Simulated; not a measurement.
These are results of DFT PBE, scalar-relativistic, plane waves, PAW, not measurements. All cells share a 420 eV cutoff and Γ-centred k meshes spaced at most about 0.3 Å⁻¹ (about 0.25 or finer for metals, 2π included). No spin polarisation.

Each guess is relaxed in cell and atoms at zero pressure, on a coarse mesh first where it starts far from rest and then on a converged one. The steps can't lower the symmetry of the start, but it can rise. Energies are static (0 K, no zero-point motion).

Two unrelaxed guesses for HgO:

A.

```cif
data_structure
_symmetry_space_group_name_H-M 'P6_3/mmc'
_symmetry_Int_Tables_number 194
_cell_length_a 3.4606
_cell_length_b 3.4606
_cell_length_c 5.7016
_cell_angle_alpha 90.000
_cell_angle_beta 90.000
_cell_angle_gamma 120.000
_cell_volume 59.13
loop_
_atom_site_label
_atom_site_type_symbol
_atom_site_symmetry_multiplicity
_atom_site_Wyckoff_symbol
_atom_site_fract_x
_atom_site_fract_y
_atom_site_fract_z
_atom_site_occupancy
Hg1 Hg 2 d 0.33333 0.66667 0.75000 1
O1 O 2 a 0.00000 0.00000 0.00000 1
```

B.

```cif
data_structure
_symmetry_space_group_name_H-M 'Cmme'
_symmetry_Int_Tables_number 67
_cell_length_a 6.8112
_cell_length_b 6.8112
_cell_length_c 4.8163
_cell_angle_alpha 90.000
_cell_angle_beta 90.000
_cell_angle_gamma 90.000
_cell_volume 223.44
loop_
_atom_site_label
_atom_site_type_symbol
_atom_site_symmetry_multiplicity
_atom_site_Wyckoff_symbol
_atom_site_fract_x
_atom_site_fract_y
_atom_site_fract_z
_atom_site_occupancy
Hg1 Hg 4 e 0.25000 0.75000 0.00000 1
O1 O 4 g 0.50000 0.75000 0.75000 1
```

Question: Where do they end, and which end is lower?

Answer: B ends lower, by 204 meV/atom. A: P6_3/mmc at 14.8 Å³/atom → P6_3/mmc (anti-nickel arsenide type) at 14.8 Å³/atom; B: Cmme at 27.9 Å³/atom → Cmme at 25.4 Å³/atom. Counting O atoms around Hg (those within 1.25 times the shortest such distance or 1.15 times the sum of covalent radii; the shortest distance is added where it is long for a bond), the end of A has Hg 6 from 2.5 Å and the end of B has Hg 2. End of A. Conventional cell: a = 3.359 Å, c = 6.051 Å. Hg is surrounded by 6 O at 2.46 Å; around O lie 6 Hg at 2.46 Å. End of B. Conventional cell: a = 6.594 Å, b = 8.413 Å, c = 3.662 Å. Hg has 2 O at 2.01 Å; around O lie 2 Hg at 2.01 Å.

Cells without such a test can be saddle points. Shaken at random and relaxed again, the end of B came back. Neither end is the lowest form computed: that has space group Pnma (No. 62), is reached from a Materials Project cell and lies 41 meV/atom below the better end. Weakly bound directions are ill-defined at this level, which has no dispersion term (Cmme), and this can change margins and order among such cells. These runs have no spin–orbit coupling, which can matter for Hg. Some structure types and database cells were kept out of the candidates from the start, so a known form may be missing.
